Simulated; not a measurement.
Set up this calculation, as the native input.

| Quantity | Value |
| --- | --- |
| Task | relaxation of cell and atoms |
| Functional | PBE |
| Potentials or basis | built-in PAW |
| Cutoff | 420 eV (not typed: the program's choice for these potentials) |
| k mesh | 10 × 10 × 10 |
| Occupations | fermi-dirac, width 0.05 eV |
| Spin | no spin polarisation |
| Target pressure | 30 GPa |
| Target pressure (GPa) | 30 |

Crystal: SiC (Moissanite 3C).

```
CELL_PARAMETERS angstrom
0.00000 2.17900 2.17900
2.17900 0.00000 2.17900
2.17900 2.17900 0.00000
ATOMIC_POSITIONS crystal
Si 0.00000 0.00000 0.00000
C 0.75000 0.75000 0.75000
```

One way to write it, as run:

input.yaml

```yaml
crystal:
  lattice:
    - [0.0, 2.179, 2.179]
    - [2.179, 0.0, 2.179]
    - [2.179, 2.179, 0.0]
  atoms:
    - { symbol: Si, position: [0.0, 0.0, 0.0] }
    - { symbol: C, position: [0.75, 0.75, 0.75] }
hamiltonian:
  xc: pbe
  pseudopotentials: { kind: paw }
kpoints:
  mp_grid: { grid: [10, 10, 10] }
scf:
  occupations: { method: fermi_dirac, width: 0.05 }
output:
  forces: true
  stress: true
  eigenvalues: true
relax:
  f_tol: 0.01
  max_steps: 40
  cell: { stress_tol: 0.05, p_target: 30.0 }
```

Potentials or basis: built-in PAW.

Run with:

```console
$ dft run input.yaml --threads 2 --pin off --max-ram 5632MiB --backend cpu --events-out ev --progress --plain --runs-dir out
```

Results of the run:

| Quantity | Value |
| --- | --- |
| Relaxed volume | 9.38 Å³/atom |
| Relaxed cell | a = 2.982 Å, b = 2.982 Å, c = 2.982 Å, α = 60.00°, β = 60.00°, γ = 60.00° |
| Space group after relaxing (to 0.05 Å) | F-43m (No. 216) |
| Energy change on relaxing (the enthalpy is what falls) | +94.5 meV/atom |
| Ionic steps | 7 |
| Pressure after relaxing | 30.0 GPa |
| Band gap on the k mesh | 1.26 eV, indirect (least direct gap 4.64 eV) |

Caveat: the plane-wave basis is chosen anew once the cell has moved, so the energies of steps on either side of that aren't comparable.

Run time: 4 s on 2 threads of Arm Neoverse V2 (shared host), peak memory 0.27 GiB.
